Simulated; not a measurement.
# LaP: projected DOS by orbital

```
CELL_PARAMETERS angstrom
0.00000 3.01250 3.01250
3.01250 0.00000 3.01250
3.01250 3.01250 0.00000
ATOMIC_POSITIONS crystal
La 0.00000 0.00000 0.00000
P 0.50000 0.50000 0.50000
```

Atoms are numbered in the order listed.

The cell is COD entry 1538844, as deposited and not checked against the literature; nothing was relaxed.

Spin–orbit coupling is left out, though it moves levels of the heavy atoms by tenths of an eV or more.

Theory: DFT, PBE, all-electron LAPW, scalar-relativistic.

Sampling and basis: a Γ-centred 10×10×10 k mesh, Fermi–Dirac smearing of 0.03 eV, basis error target 1 meV/atom, no spin polarisation.

States per eV for one atom of each kind, in 0.4 eV bins named by their centres, from the Fermi level, projected on a minimal set of Löwdin-orthogonalised atomic shells; orbitals are real harmonics on the Cartesian axes, equal curves share a column, and empty bins are left out, as is all above 2.3 eV, near the top of the computed bands.

La1 4f:

```
# E all fz3 fxz2=fyz2 fz(x2-y2) fxyz fx(x2-3y2)=fy(3x2-y2)
-8.3 0.02 0.01 0.00 0.00 0.00 0.00
-7.9 0.01 0.00 0.00 0.00 0.00 0.00
-2.3 0.02 0.00 0.00 0.00 0.00 0.00
-1.9 0.03 0.01 0.00 0.00 0.00 0.00
-1.5 0.04 0.01 0.01 0.01 0.00 0.01
-1.1 0.09 0.02 0.01 0.01 0.00 0.02
-0.7 0.13 0.03 0.02 0.01 0.00 0.02
-0.3 0.09 0.02 0.01 0.01 0.00 0.02
0.1 0.01 0.00 0.00 0.00 0.00 0.00
0.5 0.02 0.00 0.00 0.00 0.00 0.00
0.9 0.07 0.01 0.01 0.01 0.01 0.01
1.3 0.17 0.03 0.02 0.02 0.03 0.02
1.7 0.44 0.08 0.05 0.04 0.09 0.06
2.1 0.90 0.17 0.12 0.09 0.13 0.14
```

La1 5d:

```
# E all dz2=dx2-y2 dxz=dyz=dxy
-8.7 0.15 0.08 0.00
-8.3 0.47 0.23 0.00
-7.9 0.09 0.04 0.00
-3.1 0.01 0.00 0.00
-2.7 0.17 0.01 0.05
-2.3 0.42 0.05 0.10
-1.9 0.35 0.08 0.07
-1.5 0.95 0.37 0.07
-1.1 1.34 0.34 0.22
-0.7 0.68 0.12 0.15
-0.3 0.16 0.02 0.04
0.1 0.03 0.00 0.01
0.5 0.17 0.00 0.06
0.9 0.33 0.00 0.11
1.3 0.52 0.00 0.17
1.7 0.75 0.01 0.25
2.1 0.86 0.01 0.28
```

P2 3p:

```
# E all pz=px=py
-3.1 0.02 0.01
-2.7 0.32 0.11
-2.3 0.95 0.32
-1.9 0.95 0.32
-1.5 1.83 0.61
-1.1 3.10 1.03
-0.7 1.59 0.53
-0.3 0.63 0.21
0.1 0.02 0.01
0.5 0.04 0.01
0.9 0.08 0.03
1.3 0.10 0.03
1.7 0.12 0.04
2.1 0.10 0.03
```

La1 6s:

```
# E all
-9.1 0.03
-8.7 0.14
-8.3 0.19
-7.9 0.04
-2.7 0.08
-2.3 0.20
-1.9 0.16
-1.5 0.06
-1.1 0.02
1.7 0.01
2.1 0.02
```

P2 3s:

```
# E all
-9.1 0.04
-8.7 0.62
-8.3 2.09
-7.9 0.82
-2.3 0.02
-1.9 0.02
-1.5 0.02
-1.1 0.03
-0.7 0.01
```

The run behind this (2 atoms in its input) took 19 s of wall time on one thread of Arm Neoverse V1, with a peak memory of 0.29 GiB. The command was `dft run input.yaml --threads 1 --pin off --max-ram 2048MiB --backend cpu --events-out ev --progress --plain --runs-dir out`. The host was shared, and the program was a development build.
